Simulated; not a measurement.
# Te2W: further runs on the relaxed cell

The task here is to estimate one member of a computed series from the others.

Method: DFT PBE+D3(BJ), scalar-relativistic, plane waves, PAW.

1 further run of the same task is left out (set aside as unsound or not needed).

## The structure to begin with

It takes space group Pmn2_1 (No. 31, orthorhombic). Conventional cell: a = 3.483 Å, b = 6.264 Å, c = 13.635 Å, α = 90.00°, β = 90.00°, γ = 90.00°. Te (site symmetry m) is surrounded by 3 W at 2.81 Å. Te (site symmetry m) is surrounded by 3 W at 2.72 Å. Te (site symmetry m) is surrounded by 3 W at 2.71 to 2.73 Å. W (site symmetry m) has 6 Te at 2.72 to 2.81 Å and 2 W at 2.84 Å as nearest neighbours. W (site symmetry m) has 6 Te at 2.71 to 2.81 Å and 2 W at 2.84 Å as nearest neighbours.

Coordinates:

```
CELL_PARAMETERS angstrom
3.48331 0.00000 0.00000
0.00000 6.26426 0.00000
0.00000 0.00000 13.63493
ATOMIC_POSITIONS crystal
Te 0.50000 0.70880 0.90123
Te 0.00000 0.29120 0.40123
Te 0.00000 0.64183 0.66116
Te 0.50000 0.35817 0.16116
Te 0.50000 0.14488 0.61334
Te 0.00000 0.85512 0.11334
Te 0.00000 0.20235 0.85367
Te 0.50000 0.79765 0.35367
W 0.00000 0.45963 0.01546
W 0.50000 0.54037 0.51546
W 0.50000 0.10407 0.99934
W 0.00000 0.89593 0.49934
```

It is the result of an earlier relaxation at this level (volume 24.79 Å³/atom; gap on the mesh: none (metal)).

Set-up of the first run:

input.yaml

```yaml
crystal:
  lattice:
    - [3.4481239889, 0.0, 0.0]
    - [0.0, 6.2009813904, 0.0]
    - [0.0, 0.0, 13.4971978845]
  atoms:
    - { symbol: Te, position: [0.5, 0.7087950991, 0.9012316796] }
    - { symbol: Te, position: [0.0, 0.2912049009, 0.4012316796] }
    - { symbol: Te, position: [0.0, 0.6418341856, 0.6611589888] }
    - { symbol: Te, position: [0.5, 0.3581658144, 0.1611589888] }
    - { symbol: Te, position: [0.5, 0.1448800547, 0.6133392727] }
    - { symbol: Te, position: [0.0, 0.8551199453, 0.1133392727] }
    - { symbol: Te, position: [0.0, 0.2023530775, 0.8536707984] }
    - { symbol: Te, position: [0.5, 0.7976469225, 0.3536707984] }
    - { symbol: W, position: [0.0, 0.4596320217, 0.0154642203] }
    - { symbol: W, position: [0.5, 0.5403679783, 0.5154642203] }
    - { symbol: W, position: [0.5, 0.104072215, -0.0006649598] }
    - { symbol: W, position: [0.0, 0.895927785, 0.4993350402] }
basis:
  ecutwfc: 420
kpoints:
  mp_grid: { grid: [10, 6, 4] }
hamiltonian:
  xc: pbe
  dispersion: d3bj
scf:
  occupations: { method: gaussian, width: 0.1 }
output:
  forces: true
  stress: true
  eigenvalues: true
relax:
  adjacent_minimum: "off"
  f_tol: 0.01
  max_steps: 30
  cell: { stress_tol: 0.1, fix: [volume] }
```

Launch:

```console
$ dft run input.yaml --threads 8 --pin off --max-ram 22528MiB --backend cpu --events-out ev --progress --plain --runs-dir out
```

Among the steps run: Volume × 0.97; Volume × 1.03; Volume × 0.94; Volume × 1.06; Volume × 0.91; Volume × 1.10; The cell scaled to 0.88 of its volume.

One table of the session follows, with a row left open; its other results are not shown here.

It belongs to the step «Fit of the equation of state». 

| volume (Å³/atom) | energy above the lowest point (meV/atom) | pressure (GPa) |
| --- | --- | --- |
| 21.818 | 74.5 | 9.83 |
| 22.562 | 37.3 | 6.30 |
| 23.306 | ? | ? |
| 24.049 | 3.1 | 1.47 |
| 24.793 | 0.0 | -0.01 |
| 25.537 | 2.4 | -0.98 |
| 26.281 | 8.6 | -1.67 |
| 27.273 | 20.6 | -2.15 |

Q: Estimate the row for volume (Å³/atom) = 23.306 from the others.

Worked estimate for «energy above the lowest point (meV/atom)». A straight line through the neighbours (22.562, 37.3) and (24.049, 3.1) gives 37.3 + (3.1 − 37.3) × (23.306 − 22.562) / (24.049 − 22.562) = 20.2; a parabola fitted to 4 rows on both sides gives 14.5.

**Answer.** energy above the lowest point (meV/atom): 14.6; pressure (GPa): 3.56. In «energy above the lowest point (meV/atom)» the line misses by +5.6 and the parabola by -0.1.

Wall times with 12 atoms in the input, where recorded: PBE+D3(BJ) fixed-volume relaxation (7 runs), 2 to 3.5 min each on 8 threads of Intel Xeon 6975P-C (Granite Rapids); PBE+D3(BJ) cell relaxation, 6.2 min on 8 threads of Arm Neoverse V2. Each time covers all that its run computed. The hosts were shared with other jobs. The program was a development build.
